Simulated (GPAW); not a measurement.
Crystal: CsI.

```xyz
2
Lattice="4.5667 0.0000 0.0000 0.0000 4.5667 0.0000 0.0000 0.0000 4.5667" Properties=species:S:1:pos:R:3 pbc="T T T"
Cs    0.0000    0.0000    0.0000
I     2.2833    2.2833    2.2833
```

- Program: GPAW 26.7.0
- Task: relaxation of cell and atoms
- Functional: PBE
- Potentials or basis: GPAW PAW data sets (gpaw-data 1.2.1)
- Cutoff: 600 eV
- Basis: pw
- k mesh: 6 × 6 × 6
- Occupations: fermi-dirac, width 0.05 eV
- Spin: no spin polarisation

At the start: pressure 0.8 GPa; volume 47.62 Å³/atom.

Question: Where does the relaxation end?

Answer: Over 3 steps the energy falls by 7.7 meV/atom and the volume is 50.64 Å³/atom (+6.3 %); space group Pm-3m (No. 221, to 0.05 Å).

Step by step:
| step | energy change (eV) | largest force (eV/Å) | pressure (GPa) | volume (Å³) |
| --- | --- | --- | --- | --- |
| 1 | 0.0000 | 0.0000 | 0.79 | 95.24 |
| 2 | -0.0023 | 0.0000 | 0.72 | 95.72 |
| 3 | -0.0153 | 0.0000 | 0.06 | 101.27 |

Final structure:
```
Cs I
1.0
     4.66119    0.00000    0.00000
     0.00000    4.66119    0.00000
     0.00000    0.00000    4.66119
Cs I
1 1
Direct
  0.00000 0.00000 0.00000
  0.50000 0.50000 0.50000
```

Caveat: the real-space grid changes only in steps as the cell moves.

Time and hardware: the PBE cell relaxation behind this (2 atoms in its input) took 27 s (wall time) on one thread of Intel Xeon 6975P-C (Granite Rapids). The host was shared with other jobs.
